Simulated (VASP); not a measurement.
# NbC (Niobocarbide) (Fm-3m) in VASP: a series of runs

Aim: see how the results for NbC (Niobocarbide) move with the level of theory and the settings. Levels: PBE, BEEF-vdW. Tasks: single point, relaxation of cell and atoms.

Everything below comes from runs of VASP 6.6.1. Logs are shortened: lines on timing, memory, paths and dates and some standing lists are left out, and cuts for length are marked.

**1. Starting point**

The structure is cubic, space group Fm-3m (No. 225). Conventional cell: a = 4.469 Å, b = 4.469 Å, c = 4.469 Å, α = 90.00°, β = 90.00°, γ = 90.00°. Nb (site symmetry m-3m) is surrounded by 6 C at 2.23 Å. Around C (site symmetry m-3m) lie 6 Nb at 2.23 Å.

**2. Single point, PBE**

Contents of run.py:

```python
from ase.calculators.vasp import Vasp
from ase.dft.bandgap import bandgap
from ase.spacegroup import crystal

atoms = crystal(
    ['Nb', 'C'],
    basis=[[0.0, 0.0, 0.0], [0.5, 0.0, 0.0]],
    spacegroup=225,
    setting=1,
    cellpar=[4.4691, 4.4691, 4.4691, 90.0, 90.0, 90.0],
    primitive_cell=True,
)
calc = Vasp(
    directory='calc',
    xc='pbe',
    pp='PBE',
    setups='recommended',
    prec='Accurate',
    encut=520,
    ediff=1e-06,
    ismear=0,
    sigma=0.02,
    lreal=False,
    lasph=True,
    nelm=80,
    algo='Normal',
    isif=2,
    lwave=False,
    lcharg=True,
    lelf=True,
    lvhar=True,
    kpts=[10, 10, 10],
    gamma=True,
)
atoms.calc = calc

print('energy (eV):', atoms.get_potential_energy())
print('free energy (eV):', atoms.get_potential_energy(force_consistent=True))
print('forces (eV/A):')
print(atoms.get_forces())
print('stress (eV/A^3, Voigt):', atoms.get_stress())
print('Fermi level (eV):', calc.get_fermi_level())
gap, top, bottom = bandgap(calc)
print('band gap (eV):', gap, 'from (spin, k, band)', top, 'to', bottom)
```

Potentials or basis: VASP PAW PBE potentials, release 64 (Nb_sv, C).

Started as:

```
python run.py
```

What it wrote:

```text
energy (eV): -20.55375675
free energy (eV): -20.5538965
forces (eV/A):
[[-0.  0.  0.]
 [ 0. -0. -0.]]
stress (eV/A^3, Voigt): [-0.0164127 -0.0164127 -0.0164127  0.         0.         0.       ]
Fermi level (eV): 12.42411715
band gap (eV): 0.0 from (spin, k, band) (None, None, None) to (None, None, None)
```

OUTCAR:

```text
ENCUT = 520.000000
   EDIFF = 1.00e-06
   GGA = PE
   PREC = Accurate
   ISIF = 2
   ISMEAR = 0
   NELM = 80
   LASPH = .TRUE.
   LREAL = .FALSE.

 ion  position               nearest neighbor table
   1  0.000  0.000  0.000-   2 2.23   2 2.23   2 2.23   2 2.23   2 2.23   2 2.23
   2  0.500  0.500  0.500-   1 2.23   1 2.23   1 2.23   1 2.23   1 2.23   1 2.23

  LATTYP: Found a face centered cubic cell.
 ALAT       =     4.4691000000

  Lattice vectors:

 A1 = (   0.0000000000,   2.2345500000,   2.2345500000)
 A2 = (   2.2345500000,   0.0000000000,   2.2345500000)
 A3 = (   2.2345500000,   2.2345500000,   0.0000000000)

Analysis of symmetry for initial positions (statically):
=====================================================================
 Subroutine PRICEL returns:
 Original cell was already a primitive cell.

 Routine SETGRP: Setting up the symmetry group for a
 face centered cubic supercell.

 Subroutine GETGRP returns: Found 48 space group operations
 (whereof 48 operations were pure point group operations)
 out of a pool of 48 trial point group operations.

The static configuration has the point symmetry O_h .

Analysis of symmetry for dynamics (positions and initial velocities):
=====================================================================
 Subroutine PRICEL returns:
 Original cell was already a primitive cell.

 Routine SETGRP: Setting up the symmetry group for a
 face centered cubic supercell.

 Subroutine GETGRP returns: Found 48 space group operations
 (whereof 48 operations were pure point group operations)
 out of a pool of 48 trial point group operations.

The dynamic configuration has the point symmetry O_h .

 Subroutine INISYM returns: Found 48 space group operations
 (whereof 48 operations are pure point group operations),
 and found     1 'primitive' translations
[... 129 lines left out ...]
  volume of cell :       22.32
 maximum number of plane-waves:       620
   NGX = 11   NGY = 11   NGZ = 11

 number of electron      16.9999999 magnetization

 Free energy of the ion-electron system (eV)
  ---------------------------------------------------
  ext. energy  EPLUGINS =         0.00000000
  ---------------------------------------------------
  free energy    TOTEN  =       -20.55389650 eV

  energy without entropy =      -20.55361701  energy(sigma->0) =      -20.55375675

 E-fermi :  12.4241     XC(G=0): -13.0889

 val. band max:       12.4078485636   @ k =  -0.4000   0.4000   0.1000
 cond. band min:      12.6835914534   @ k =  -0.2000   0.2000   0.0000
 fundamental gap:      0.2757428898
 Fermi energy:        12.4241171476

 k-point     1 :       0.0000    0.0000    0.0000
  band No.  band energies     occupation
      1     -43.1833      2.00000
      2     -18.8886      2.00000
      3     -18.8886      2.00000
      4     -18.8886      2.00000
      5      -0.8682      2.00000
      6      11.2725      2.00000
      7      11.2725      2.00000
      8      11.2725      2.00000
      9      12.3629      1.99999
     10      12.3629      1.99999
     11      12.3629      1.99999
     12      12.9346      0.00000
[... 331 lines left out ...]
 k-point    24 :       0.4000    0.3000    0.0000
  band No.  band energies     occupation
      1     -43.0692      2.00000
      2     -19.4968      2.00000
      3     -19.1328      2.00000
      4     -19.1070      2.00000
      5       0.8621      2.00000
      6       7.3790      2.00000
      7       8.6439      2.00000
      8      10.2215      2.00000
      9      11.0587      2.00000
     10      14.7370      0.00000
     11      15.9701      0.00000
     12      16.2024      0.00000

 [... further k-points ...]
[... 5 lines left out ...]
  --------------------------------------------------------------------------------------
  -------------------------------------------------------------------------------------
  Total        0.3662521      0.3662521      0.3662521      0.0000000      0.0000000     -0.0000000
  in kB       26.2960478     26.2960478     26.2960478      0.0000000      0.0000000     -0.0000000
  external PRESSURE =      26.2960478 kB  Pullay stress =       0.0000000 kB

 VOLUME and BASIS-vectors are now :
 -----------------------------------------------------------------------------
  energy-cutoff  :      520.00
  volume of cell :       22.32
      direct lattice vectors                 reciprocal lattice vectors
     0.000000000  2.234550000  2.234550000    -0.223758699  0.223758699  0.223758699
     2.234550000  0.000000000  2.234550000     0.223758699 -0.223758699  0.223758699
     2.234550000  2.234550000  0.000000000     0.223758699  0.223758699 -0.223758699

 POSITION                                       TOTAL-FORCE (eV/Angst)
 -----------------------------------------------------------------------------------
      0.00000      0.00000      0.00000        -0.000000      0.000000      0.000000
      2.23455      2.23455      2.23455         0.000000     -0.000000     -0.000000
 -----------------------------------------------------------------------------------
    total drift:                                0.000000     -0.000000     -0.000000

  FREE ENERGIE OF THE ION-ELECTRON SYSTEM (eV)
  ---------------------------------------------------
  free  energy   TOTEN  =       -20.5538964974 eV

  energy  without entropy=      -20.5536170088  energy(sigma->0) =      -20.55375675
```

INCAR:

```text
ENCUT = 520.000000
SIGMA = 0.020000
EDIFF = 1.00e-06
ALGO = Normal
GGA = PE
PREC = Accurate
ISIF = 2
ISMEAR = 0
NELM = 80
LASPH = .TRUE.
LCHARG = .TRUE.
LELF = .TRUE.
LVHAR = .TRUE.
LWAVE = .FALSE.
LREAL = .FALSE.
```

Wall time 14 s (1 thread of Intel Xeon Platinum 8259CL at 2.50GHz (Skylake/Cascade Lake), shared host); peak memory 0.14 GiB.

What came out:

| Property | Result |
| --- | --- |
| Free energy | -20.5539 eV |
| Pressure | 2.6 GPa |
| Band gap on the k mesh | none (metal or under the smearing width) |

Levels at points of the mesh, in eV from the Fermi level:
```csv
k point,band 5,band 6,band 7,band 8,band 9,band 10,band 11,band 12
"(0.00, 0.00, 0.00)",-13.29,-1.15,-1.15,-1.15,-0.06,-0.06,-0.06,0.51
"(0.50, 0.00, 0.00)",-9.62,-7.40,-4.96,-4.96,2.30,2.30,3.73,5.94
"(0.50, 0.50, 0.00)",-11.94,-4.02,-3.69,-1.15,-1.15,2.14,3.39,3.39
```

**3. Relaxation of cell and atoms, BEEF-vdW**

Contents of INCAR:

```
PREC = Accurate ; ENCUT = 480
EDIFF = 1E-7 ; ISMEAR = 0
SIGMA = 0.01 ; LREAL = False
LASPH = True ; NELM = 80
ALGO = Normal ; ISIF = 3
LWAVE = False ; LCHARG = False
GGA = BF ; LUSE_VDW = True
ZAB_VDW = -1.8867 ; IBRION = 2
NSW = 40 ; EDIFFG = -0.01
```

Contents of KPOINTS:

```
Automatic mesh
0
Gamma
  10 10 10
```

Contents of POSCAR:

```
NbC
3.1601
    0.000000000000      0.707113698934      0.707113698934
    0.707113698934      0.000000000000      0.707113698934
    0.707113698934      0.707113698934      0.000000000000
Nb C
1 1
Direct
    0.0000000000      0.0000000000      0.0000000000
    0.5000000000      0.5000000000      0.5000000000
```

Potentials or basis: VASP PAW PBE potentials, release 64 (Nb_sv, C_s).

Started as:

```
cat potpaw_PBE.64/Nb_sv/POTCAR potpaw_PBE.64/C_s/POTCAR > POTCAR
mpirun -np 1 vasp_std > vasp.out
```

Wall time 1.8 min (1 thread of Intel Xeon Platinum 8259CL at 2.50GHz (Skylake/Cascade Lake), shared host); peak memory 0.27 GiB.

Results (log left out):

```yaml
Free_energy: -16.2325 eV
Relaxed_volume: 11.27 Å³/atom
Relaxed_cell: a = 3.170 Å, b = 3.170 Å, c = 3.170 Å, α = 60.00°, β = 60.00°, γ = 60.00°
Space_group_after_relaxing_to_0.05_Å: Fm-3m (No. 225)
Energy_gained_by_relaxing: 1.0 meV/atom
Ionic_steps: 3
Pressure_after_relaxing: 0.0 GPa
Band_gap_on_the_k_mesh: none (metal or under the smearing width)
```

Step by step:
| step | energy change (eV) | largest force (eV/Å) | pressure (GPa) | volume (Å³) |
| --- | --- | --- | --- | --- |
| 1 | 0.0000 | 0.0000 | 2.91 | 22.32 |
| 2 | 0.0060 | 0.0000 | -5.60 | 22.98 |
| 3 | -0.0019 | 0.0000 | 0.00 | 22.53 |

Final structure:
```
CELL_PARAMETERS angstrom
0.00000 2.24171 2.24171
2.24171 0.00000 2.24171
2.24171 2.24171 0.00000
ATOMIC_POSITIONS crystal
Nb 0.00000 0.00000 0.00000
C 0.50000 0.50000 0.50000
```

Levels at points of the mesh, in eV from the Fermi level:
```csv
k point,band 7,band 8,band 9,band 10,band 11,band 12
"(0.00, 0.00, 0.00)",-1.11,-1.11,-0.05,-0.05,-0.05,0.51
"(0.50, 0.00, 0.00)",-4.88,-4.88,2.22,2.22,3.64,5.98
"(0.50, 0.50, 0.00)",-3.69,-1.15,-1.15,2.08,3.27,3.27
```

Caveat: the PAW data sets were made with another functional, which shifts forces and pressure a little.

**4. For comparison**

An earlier run on the cell as given: functional PBE; potentials or basis VASP PAW PBE potentials, release 64 (Nb_sv, C); cutoff 520 eV; k mesh 10 × 10 × 10; occupations fermi-dirac, width 0.05 eV; no spin polarisation.

- Pressure: 2.7 GPa
- Band gap on the k mesh: none (metal or under the smearing width)

**5. The runs side by side**

```tsv
task	level	potentials or basis	cell	cutoff (eV)	smearing	gap on the mesh (eV)	pressure (GPa)
single point	PBE	VASP PAW PBE potentials, release 64 (Nb_sv, C)	as given	520	gaussian 0.02 eV	none	2.6
relaxation of cell and atoms	BEEF-vdW	VASP PAW PBE potentials, release 64 (Nb_sv, C_s)	relaxed	480	gaussian 0.01 eV	none	0.0
single point	PBE	VASP PAW PBE potentials, release 64 (Nb_sv, C)	as given	520	fermi-dirac 0.05 eV	none	2.7
```

Alike in all rows: no spin polarisation; k mesh 10 × 10 × 10.

Caveats: the PAW data sets were made with another functional, which shifts forces and pressure a little (some runs).

Total energies depend on the potentials used, so only differences within one code and one set of settings carry meaning.
